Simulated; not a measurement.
# HW4S8I: reference runs

Reference runs on HW4S8I: the cell as given.

Everything below comes from runs of the program. Logs are shortened: lines on timing, memory, paths and dates and some standing lists are left out, and cuts for length are marked.

**1. The cell of the first run**

The cell holds a slab with vacuum, 14 atoms: a = 6.316 Å, b = 6.316 Å, c = 22.856 Å, α = 90.00°, β = 90.00°, γ = 120.00°.

**2. Single point, PBE**

Input file input.yaml:

```yaml
crystal:
  lattice:
    - [6.3160015371, 0.0, 0.0]
    - [-3.1580007687, 5.4698177815, 0.0]
    - [0.0, 0.0, 22.855955307]
  atoms:
    - { symbol: S, position: [0.6666666667, 0.3333333333, 0.3500181853] }
    - { symbol: S, position: [0.6666666667, 0.8333333333, 0.3500181853] }
    - { symbol: S, position: [0.1666666667, 0.3333333333, 0.3500181853] }
    - { symbol: S, position: [0.1666666667, 0.8333333333, 0.3500181853] }
    - { symbol: W, position: [0.3333333333, 0.1666666667, 0.4193207276] }
    - { symbol: W, position: [0.3333333333, 0.6666666667, 0.4193207276] }
    - { symbol: W, position: [0.8333333333, 0.1666666667, 0.4193207276] }
    - { symbol: W, position: [0.8333333333, 0.6666666667, 0.4193207276] }
    - { symbol: S, position: [0.6666666667, 0.3333333333, 0.4869783458] }
    - { symbol: S, position: [0.6666666667, 0.8333333333, 0.4869783458] }
    - { symbol: S, position: [0.1666666667, 0.3333333333, 0.4869783458] }
    - { symbol: S, position: [0.1666666667, 0.8333333333, 0.4869783458] }
    - { symbol: I, position: [0.5, 0.5, 0.593978905] }
    - { symbol: H, position: [0.5, 0.5, 0.5184799825] }
hamiltonian:
  xc: pbe
  pseudopotentials: { kind: paw }
kpoints:
  mp_grid: { grid: [5, 5, 1] }
scf:
  occupations: { method: fermi_dirac, width: 0.05 }
output:
  forces: true
  eigenvalues: true
efield:
  axis: 3
  dipole_correction: true
  ramp_width: 0.04
```

Potentials or basis: built-in PAW.

Command:

```
$ dft run input.yaml --threads 4 --pin off --max-ram 11264MiB --backend cpu --events-out ev --progress --plain --runs-dir out
```

The log of the run:

```text
Warning: RAYON_NUM_THREADS=4 ignored (pool sized by the plan → 4); use --threads N
Engine: dft, aarch64-unknown-linux-gnu
Pseudopotentials: kind: paw
Pseudopotential: S, paw, valence charge 6, recommended cutoff 420 eV (normal), S.paw
Pseudopotential: W, paw, valence charge 14, recommended cutoff 420 eV (normal), W.paw
Pseudopotential: I, paw, valence charge 17, recommended cutoff 420 eV (normal), I.paw
Pseudopotential: H, paw, valence charge 1, recommended cutoff 420 eV (normal), H.paw
Functional definition: PBE
  parameter kappa = 0.804
  parameter beta = 0.06672455060314922
  exchange = pbe_x(kappa = kappa, mu = beta*pi^2/3)
  correlation = pbe_c(beta = beta)
Crystal: 14 atoms, lattice volume = 789.613 Å³
Basis set: ecut = 420 eV, 15425 PW (Γ), exchange–correlation on 90×90×320 points (8 copies of the dense FFT grid, shifted against one another)
Bands: 75, of which v1, the nominal top of the filled ones, is band 61 counted from 1 (60 counted from 0)
Symmetry: 6 space group operations
Space group: P3m1 (ITA 156), of the structure as read, at distance tolerance 9.2e-5 Å
k-points: 5 of 25 (time reversal used)
Non-local potential: S, projectors of the file, l = 0: 2, l = 1: 2, l = 2: 2
Non-local potential: W, projectors of the file, l = 0: 3, l = 1: 2, l = 2: 2, l = 3: 1
Non-local potential: I, projectors of the file, l = 0: 2, l = 1: 2, l = 2: 2, l = 3: 2
Non-local potential: H, projectors of the file, l = 0: 2, l = 1: 1
PAW form: soft (Blöchl's): semilocal exchange-correlation on the pseudo side does not see the compensation charge
PAW one-centre angular grid: S, 110 points (default); XC on 64 Gauss nodes
PAW one-centre angular grid: W, 590 points (default); XC on 64 Gauss nodes
PAW one-centre angular grid: I, 590 points (default); XC on 64 Gauss nodes
PAW one-centre angular grid: H, 110 points (default); XC on 64 Gauss nodes
Initial density: superposition of atomic densities (neutral atoms: chi_scale 0, normalization atom), corrected by the library's trained network
Initial wavefunctions: pseudopotential atomic-orbital guess
Functional: x = pbe(κ = 0.804, μ = 0.2195149727645171), c = pbe(β = 0.06672455060314922)
SCF iter   1: F=—  HF=-56292.494750 eV  |F-HF|=—  |Δ(HF+E_count)|=         —  Δρ=3.87e-3  dr2=3.30e-1  ethr=1.77e-3  p=-0.095 e·Å  D=-2.19e-2 V/Å  ΔV_dip=0.50 eV  dr2_dipole=5.51e-2  V_vac-E_F(+/−)=5.34/4.84 eV  ⟨swp⟩=9.8  Hψ=1850  notcnv=0
efield: sawtooth ramp at fractional position 0.9520 (placed from the atoms, in the widest stretch of the axis that holds none; the zero of the levels goes with the place), width 0.0400; the density the first Hamiltonian is built on has a dipole p = -0.095 e·Å; the dipole correction subtracts the counter field D = -2.19e-2 V/Å, which shifts the + side's vacuum level by +0.50 eV against the − side's; the planar-averaged density in the ramp window peaks in size at 2.5e-5 e/Å³
preconditioner: auto → Resta (q_TF=auto, 1.999 Å⁻¹)  ε∞=3.0  [insulator: Δε(μ)=1.853 eV  Ē_g=8.447 eV  σ=0.050 eV  W_gap=1.00  n_scr=86 (ndim 8)  ℏωp=11.8 eV  f_vac=0.653  D(μ)=0.00/eV (n_scr^D=0)  ε∞_Penn≈3.0  vacuum switching on, ρ_ref=5.2e-3 e/Å³]
SCF iter   2: F=—  HF=-56292.484086 eV  |F-HF|=—  |Δ(HF+E_count)|=   1.07e-2  Δρ=2.60e-3  dr2=2.02e-1  ethr=2.71e-4  p=0.029 e·Å  D=6.71e-3 V/Å  ΔV_dip=-0.15 eV  dr2_dipole=4.33e-2  V_vac-E_F(+/−)=4.71/4.87 eV  ⟨swp⟩=3.6  Hψ=654  notcnv=0  defer=21
SCF iter   3: F=—  HF=-56292.464846 eV  |F-HF|=—  |Δ(HF+E_count)|=   1.92e-2  Δρ=1.39e-3  dr2=1.71e-2  ethr=1.66e-4  p=-0.039 e·Å  D=-8.92e-3 V/Å  ΔV_dip=0.20 eV  dr2_dipole=2.36e-3  V_vac-E_F(+/−)=4.94/4.73 eV  ⟨swp⟩=2.8  Hψ=534  notcnv=0  defer=21
SCF iter   4: F=—  HF=-56292.470379 eV  |F-HF|=—  |Δ(HF+E_count)|=   5.53e-3  Δρ=6.60e-4  dr2=5.71e-3  ethr=1.40e-5  p=-0.028 e·Å  D=-6.46e-3 V/Å  ΔV_dip=0.15 eV  dr2_dipole=3.81e-4  V_vac-E_F(+/−)=4.87/4.73 eV  ⟨swp⟩=2.2  Hψ=582  notcnv=0  defer=17
SCF iter   5: F=—  HF=-56292.471201 eV  |F-HF|=—  |Δ(HF+E_count)|=   8.22e-4  Δρ=1.99e-4  dr2=3.28e-4  ethr=4.68e-6  p=-0.036 e·Å  D=-8.28e-3 V/Å  ΔV_dip=0.19 eV  dr2_dipole=6.04e-7  V_vac-E_F(+/−)=4.85/4.66 eV  ⟨swp⟩=2.0  Hψ=497  notcnv=0  defer=17
SCF iter   6: F=—  HF=-56292.471343 eV  |F-HF|=—  |Δ(HF+E_count)|=   1.43e-4  Δρ=7.92e-5  dr2=7.70e-5  ethr=2.69e-7  p=-0.038 e·Å  D=-8.73e-3 V/Å  ΔV_dip=0.20 eV  dr2_dipole=6.68e-7  V_vac-E_F(+/−)=4.85/4.65 eV  ⟨swp⟩=2.2  Hψ=603  notcnv=0  defer=17
SCF iter   7: F=—  HF=-56292.471476 eV  |F-HF|=—  |Δ(HF+E_count)|=   1.32e-4  Δρ=5.98e-5  dr2=7.76e-5  ethr=6.31e-8  p=-0.039 e·Å  D=-8.96e-3 V/Å  ΔV_dip=0.20 eV  dr2_dipole=3.74e-7  V_vac-E_F(+/−)=4.85/4.64 eV  ⟨swp⟩=2.2  Hψ=574  notcnv=0  defer=17
SCF iter   8: F=—  HF=-56292.471468 eV  |F-HF|=—  |Δ(HF+E_count)|=   7.91e-6  Δρ=1.57e-5  dr2=1.99e-6  ethr=6.31e-8  p=-0.040 e·Å  D=-9.12e-3 V/Å  ΔV_dip=0.21 eV  dr2_dipole=1.00e-9  V_vac-E_F(+/−)=4.85/4.64 eV  ⟨swp⟩=2.0  Hψ=488  notcnv=0  defer=17
SCF iter   9: F=—  HF=-56292.471469 eV  |F-HF|=—  |Δ(HF+E_count)|=   7.50e-7  Δρ=5.21e-6  dr2=2.19e-7  ethr=1.63e-9  p=-0.040 e·Å  D=-9.13e-3 V/Å  ΔV_dip=0.21 eV  dr2_dipole=3.04e-11  V_vac-E_F(+/−)=4.85/4.64 eV  ⟨swp⟩=2.6  Hψ=646  notcnv=0  defer=17
SCF iter  10: F=-56292.471469 eV  HF=-56292.471469 eV  |F-HF|=4.47e-9  |Δ(HF+E_count)|=   2.05e-7  Δρ=1.44e-6  dr2=1.87e-8  ethr=8.20e-11  p=-0.040 e·Å  D=-9.14e-3 V/Å  ΔV_dip=0.21 eV  dr2_dipole=7.55e-10  V_vac-E_F(+/−)=4.85/4.64 eV  ⟨swp⟩=15.4  Hψ=1775  notcnv=0
SCF 1 converged in 10 iterations: F = -56292.471469 eV  dr2 = 1.87e-8
SCF converged after 10 iterations
Free energy (F): -56292.471469 eV
Harris-Foulkes:  -56292.471469 eV  (|F-HF|=4.47e-9)
Internal energy: -56292.471469 eV  (E = F + TS)
E sigma→0 (E₀):  -56292.471469 eV
Fermi energy:    0.382500 eV
Dipole field:    D = -0.009154 V/Å  (p = -0.039946 e·Å, saw-weighted, corrected)
Work function:   Φ+ = 4.8467 eV   Φ− = 4.6375 eV
Levels:          The Fermi level and band energies are counted from a zero that moves with the ramp; work functions are not
--- Per-component energies (eV) ---
  E_band       = -2461.563879
  E_kinetic    = 2876.070612
  E_local      = -88856.070817  (includes V_loc(G=0)·N_el)
  E_nonlocal   = 140.987557
  E_hartree    = 43069.662740
  E_xc         = -1988.371133
  E_vxc        = -1803.882218  (∫ρ·V_xc dr)
  E_paw        = -43869.316874  (= ΣΔE_a)
  E_vpaw       = -957.280475  (= ΣTr[D̂ρ^β])
  E_aug_tail   = -0.001307  (compensation charges beyond the density's cutoff)
  E_efield     = 0.000183  (sawtooth field / dipole correction)
  E_vefield    = -0.710560  (∫n·V_field dr)
  E_ewald      = 32334.567570
  E_smearing   = -0.000000  (= −TS)
  E_closure    = -0.000000  (closes the sum)
  Σ components = -56292.471469   (vs F -56292.471469, Δ=0.00e0)
--- Forces (eV/Å), atoms counted from 1 ---
  atom   1  S     -0.00932309     0.00538269    -0.04700083
  atom   2  S      0.00000000    -0.01076538    -0.04700083
  atom   3  S      0.00932309     0.00538269    -0.04700083
  atom   4  S      0.00000000     0.00000000    -0.05362773
  atom   5  W      0.00000000    -0.02182822    -0.76327243
  atom   6  W     -0.01890379     0.01091411    -0.76327243
  atom   7  W      0.00000000    -0.00000000    -1.39802308
  atom   8  W      0.01890379     0.01091411    -0.76327243
  atom   9  S      1.04264179    -0.60196952    -0.07421899
  atom  10  S     -0.00000000     1.20393904    -0.07421899
  atom  11  S     -1.04264179    -0.60196952    -0.07421899
  atom  12  S     -0.00000000     0.00000000     0.68493435
  atom  13  I     -0.00000000     0.00000000     1.74810917
  atom  14  H     -0.00000000     0.00000000     1.67207962
  max |Σ_I F_I| component: 4.42e-6 eV/Å
--- Band table (eV; the first three rows and the last of 5) ---
  k-point 0: bands = ["-74.6062", "-74.5916", "-74.5916", "-74.4740", "-44.7837", "-44.6882", "-44.6882", "-44.4362", "-44.4362", "-39.1055", "-39.0603", "-39.0603", "-38.9088", "-38.8525", "-38.8525", "-38.8126", "-38.7957", "-38.7957", "-38.7453", "-38.6853", "-38.6853", "-15.8119", "-14.2925", "-13.5374", "-13.5374", "-13.4715", "-13.1868", "-13.1444", "-13.1444", "-12.4020", "-8.2951", "-7.3065", "-7.3065", "-7.1880", "-6.2953", "-6.0573", "-6.0573", "-5.3691", "-5.3691", "-5.1798", "-4.3863", "-4.2221", "-4.2221", "-4.1839", "-3.6107", "-3.6107", "-3.1283", "-3.1283", "-2.8795", "-2.3365", "-2.3365", "-2.0689", "-2.0689", "-2.0379", "-1.9737", "-1.8072", "-1.8072", "-1.5013", "-1.0861", "-1.0861", "-0.5534", "2.1497", "2.1592", "2.1592", "2.2441", "2.2727", "2.2727", "2.3526", "2.3526", "2.6820", "2.6820", "3.1178", "3.3674", "3.3737", "3.3737"]
  k-point 1: bands = ["-74.6049", "-74.5928", "-74.5916", "-74.4741", "-44.7837", "-44.6882", "-44.6882", "-44.4362", "-44.4362", "-39.0832", "-39.0402", "-39.0336", "-38.9033", "-38.8571", "-38.8526", "-38.8286", "-38.8166", "-38.7937", "-38.7464", "-38.7160", "-38.6923", "-15.6525", "-14.2671", "-13.7705", "-13.5448", "-13.4898", "-13.2786", "-13.1573", "-13.1394", "-12.3634", "-8.0967", "-7.0849", "-7.0385", "-6.9820", "-6.2635", "-6.0599", "-5.8701", "-5.3397", "-5.3260", "-5.1313", "-4.4268", "-4.2996", "-4.2328", "-4.0752", "-4.0137", "-3.4566", "-3.2281", "-3.1155", "-3.0842", "-2.8290", "-2.7920", "-2.5848", "-2.3839", "-2.1327", "-2.0338", "-1.8013", "-1.5338", "-1.2953", "-1.1926", "-1.0978", "-0.6070", "1.9043", "2.0383", "2.0674", "2.0789", "2.1243", "2.2044", "2.2277", "2.4884", "2.5107", "2.6570", "2.9243", "3.2823", "3.4286", "3.6722"]
  k-point 2: bands = ["-74.6019", "-74.5956", "-74.5916", "-74.4743", "-44.7837", "-44.6882", "-44.6882", "-44.4362", "-44.4362", "-39.0429", "-38.9946", "-38.9592", "-38.8903", "-38.8765", "-38.8739", "-38.8652", "-38.8520", "-38.7831", "-38.7786", "-38.7482", "-38.7054", "-15.2359", "-14.5085", "-13.9612", "-13.5752", "-13.5570", "-13.4393", "-13.1434", "-13.1305", "-12.3134", "-7.7367", "-6.6289", "-6.5491", "-6.4466", "-6.1754", "-6.0668", "-5.5815", "-5.2329", "-5.1594", "-4.9954", "-4.9275", "-4.5443", "-4.4930", "-4.3313", "-3.9890", "-3.9069", "-3.7145", "-3.4058", "-3.2385", "-2.9591", "-2.9281", "-2.8413", "-2.4750", "-2.4509", "-2.0814", "-1.8155", "-1.4149", "-1.3907", "-1.2635", "-1.1896", "-0.9171", "1.5975", "1.7409", "1.8488", "1.8651", "1.9235", "1.9417", "2.1336", "2.4078", "2.6858", "2.7341", "2.8259", "2.8403", "3.1227", "3.6648"]
  k-point 4: bands = ["-74.6001", "-74.5972", "-74.5917", "-74.4744", "-44.7837", "-44.6882", "-44.6882", "-44.4362", "-44.4362", "-39.0161", "-38.9614", "-38.9433", "-38.9178", "-38.8838", "-38.8818", "-38.8724", "-38.8540", "-38.8078", "-38.7618", "-38.7487", "-38.7230", "-15.0087", "-14.5707", "-14.1301", "-13.7692", "-13.5581", "-13.3732", "-13.2363", "-12.9641", "-12.3063", "-7.6211", "-6.4212", "-6.3684", "-6.2872", "-6.2123", "-5.6235", "-5.4292", "-5.3528", "-5.2797", "-5.1743", "-4.8182", "-4.7980", "-4.6484", "-4.4562", "-4.2267", "-4.0060", "-3.9559", "-3.4844", "-3.1975", "-3.1355", "-2.9136", "-2.7965", "-2.5881", "-2.2070", "-1.9501", "-1.6625", "-1.6041", "-1.5868", "-1.2576", "-1.0244", "-0.7914", "1.3872", "1.4050", "1.4414", "1.5993", "1.8072", "2.0233", "2.2124", "2.3601", "2.4048", "2.4719", "2.6114", "3.2492", "3.6494", "3.7304"]
```

Wall time 9.6 s (4 threads of Arm Neoverse V2, shared host); peak memory 1.6 GiB.

Results:

```yaml
Free_energy: -56292.4715 eV
Largest_force: 1.748 eV/Å
Band_gap_on_the_k_mesh: 1.94 eV, indirect (least direct gap 2.18 eV)
Work_function_of_the_upper_face: 4.85 eV
Work_function_of_the_lower_face: 4.64 eV
Dipole_across_the_slab: -0.040 e·Å
```

Forces in eV/Å, atoms in the order of the input:
```
S   -0.009  0.005 -0.047
S    0.000 -0.011 -0.047
S    0.009  0.005 -0.047
S    0.000  0.000 -0.054
W    0.000 -0.022 -0.763
W   -0.019  0.011 -0.763
W    0.000  0.000 -1.398
W    0.019  0.011 -0.763
S    1.043 -0.602 -0.074
S    0.000  1.204 -0.074
S   -1.043 -0.602 -0.074
S    0.000  0.000  0.685
I    0.000  0.000  1.748
H    0.000  0.000  1.672
```

Caveat: odd divisions of the mesh miss points on the zone boundary, where band edges often lie, so the gap on the mesh can be too wide; spin-orbit coupling is left out, which moves the levels of the heavy elements.
